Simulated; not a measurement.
**Ti: one input, then a changed one**

The cell is the one relaxed in the Materials Project (mp-6985), not relaxed further here; entries there can be hypothetical.

First run: DFT, PBE, PAW with the program's default frozen-core files, fully relativistic files with spin-orbit coupling.

Command: `dft run input.yaml --threads 1 --pin off --max-ram 2048MiB --backend cpu --events-out ev --progress --plain --runs-dir out` The run took 9.6 s on 1 thread of Intel(R) Xeon(R) CPU @ 2.80GHz (Skylake/Cascade Lake), on a shared host, peak memory 0.51 GiB.

```yaml
crystal:
  lattice:
    - [0.0, 2.0545745385, 2.0545745385]
    - [2.0545745385, 0.0, 2.0545745385]
    - [2.0545745385, 2.0545745385, 0.0]
  atoms:
    - { symbol: Ti, position: [0.0, 0.0, 0.0] }
kpoints:
  mp_grid: { grid: [14, 14, 14] }
  band_path:
    path:
      - [0.0, 0.0, 0.0]
      - [0.5, 0.0, 0.5]
      - [0.625, 0.25, 0.625]
      - [0.375, 0.375, 0.75]
      - [0.0, 0.0, 0.0]
      - [0.5, 0.5, 0.5]
      - [0.5, 0.25, 0.75]
      - [0.5, 0.0, 0.5]
    npoints: 5
scf:
  occupations: { method: fermi_dirac, width: 0.03 }
hamiltonian:
  xc: pbe
  pseudopotentials: { kind: paw_fr }
output:
  forces: true
  stress: true
  eigenvalues: true
  efg: { contact_densities: true }
magnetization:
  noncollinear: true
  spin_orbit: true
```

Result: converged; pressure 0.25 GPa; no gap on the k mesh; 7 SCF iterations.

The input is then changed:

```diff
@@ -20,5 +20,5 @@
     npoints: 5
 scf:
-  occupations: { method: fermi_dirac, width: 0.03 }
+  occupations: { method: tetrahedron }
 hamiltonian:
   xc: pbe
@@ -32,3 +32,6 @@
   noncollinear: true
   spin_orbit: true
+basis:
+  ecutwfc: "22.0 Ry"
+  xc_grid: 4
```

(1) What does the second run give?

Results:

(1) It converged; energy at zero smearing +129.0 meV/atom from the first run; pressure -0.15 GPa; no gap on the k mesh; 7 SCF iterations.
